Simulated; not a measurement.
EuH3Pd:

```
Eu Pd H
1.0
     3.80010    0.00000    0.00000
     0.00000    3.80010    0.00000
     0.00000    0.00000    3.80010
Eu Pd H
1 1 3
Direct
  0.50000 0.50000 0.50000
  0.00000 0.00000 0.00000
  0.00000 0.00000 0.50000
  0.00000 0.50000 0.00000
  0.50000 0.00000 0.00000
```

| Property | Result |
| --- | --- |
| Program | unnamed code |
| Task | single point |
| Functional | PBE |
| Potentials or basis | built-in PAW |
| Cutoff | 420 eV (not typed: the program's choice for these potentials) |
| k mesh | 7 × 7 × 7 |
| Occupations | fermi-dirac, width 0.05 eV |
| Spin | collinear spin, ferromagnetic start |
| Starting moments | [7.0, 0.0, 0.0, 0.0, 0.0] μB |

On this cell: pressure 0.3 GPa; largest force zero by symmetry; net moment 6.94 μB per cell; site moments Eu +6.68; Pd -0.01; H -0.01 μB; band gap on the k mesh none (metal or under the smearing width).

The same run follows on a disturbed copy (atoms moved at random, drawn with an rms of 0.05 Å):

```
Eu Pd H
1.0
     3.80010    0.00000    0.00000
     0.00000    3.80010    0.00000
     0.00000    0.00000    3.80010
Eu Pd H
1 1 3
Cartesian
  1.9074 1.9133 1.9191
  -0.0199 -0.0158 -0.0306
  -0.0605 0.0296 1.9315
  -0.0064 1.9283 -0.0395
  1.9121 -0.0439 -0.0372
```

Question: What does the disturbed cell give?

Answer: The energy (extrapolated to zero smearing) moves by +4.3 meV/atom; pressure 0.5 GPa; largest force 0.243 eV/Å; net moment 6.94 μB per cell; site moments Eu +6.65; Pd -0.01; H -0.01 μB; band gap on the k mesh none (metal or under the smearing width).

Forces on the atoms (eV/Å):
```
Eu  -0.085 -0.054 -0.130
Pd   0.073  0.147  0.179
H    0.116 -0.052 -0.206
H    0.008 -0.136  0.080
H   -0.112  0.096  0.077
```

Stress tensor (GPa, compression positive):
```
0.44 0.00 0.05
0.00 0.52 0.06
0.05 0.06 0.61
```

Caveats: spin-orbit coupling is left out, which moves the levels of the heavy elements; without U or exact exchange the f levels are misplaced, which can close gaps and shift moments and volumes.

Of two timed runs behind this (PBE single point; inputs of 5 atoms), the shorter took 4.9 s of wall time and the longer 55 s, on 2 threads of Arm Neoverse V1. Launch command: `dft run input.yaml --threads 2 --pin off --max-ram 5120MiB --backend cpu --events-out ev --progress --plain --runs-dir out`. The hosts were shared, and the program was a development build.
